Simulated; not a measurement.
Stability checks on a candidate for GaN

It was relaxed at this level from a Materials Project cell.

The calculation used DFT PBE, scalar-relativistic, plane waves, PAW. Cutoff 420 eV, Γ-centred 10×10×10 mesh (2-atom cell), Gaussian smearing of 0.02 eV, no spin polarisation.

```xyz
2
Lattice="0.0000 2.2742 2.2742 2.2742 0.0000 2.2742 2.2742 2.2742 0.0000" Properties=species:S:1:pos:R:3 pbc="T T T"
Ga    0.0000    0.0000    0.0000
N     1.1371    1.1371    1.1371
```

Energies over the elements count from the elements' standard structures at the same level (N₂ as a molecule), with no fitted energy shifts.

Question: These tests were run: energy against the elements; random kick, then relaxation without symmetry; phonons on a 4×4×4 q mesh; elastic tensor. What do they show?

Answer:

```tsv
test	result
energy against the elements	−0.437 eV/atom
random kick, then relaxation without symmetry	returns
phonons on a 4×4×4 q mesh	no imaginary mode on the mesh
elastic tensor	least eigenvalue 122 GPa
```

It fails none of these tests. Competing phases weren't compared here.

The kick test ran on a coarse mesh. The run for the phonons used a 12×12×12 k mesh. The run for the elastic tensor used a 12×12×12 k mesh.

Wall-clock times, where recorded: PBE single point (2 atoms), 1.1 s; PBE cell relaxation (2 runs, 2 atoms), 4.5 to 12 s each; PBE elastic-constant run (2 atoms), 2 min; PBE phonon run, 8.3 min. They ran on one thread of Intel Xeon Platinum 8259CL (Skylake/Cascade Lake). Each time covers all that its run computed. The hosts were shared, and the program was a development build.
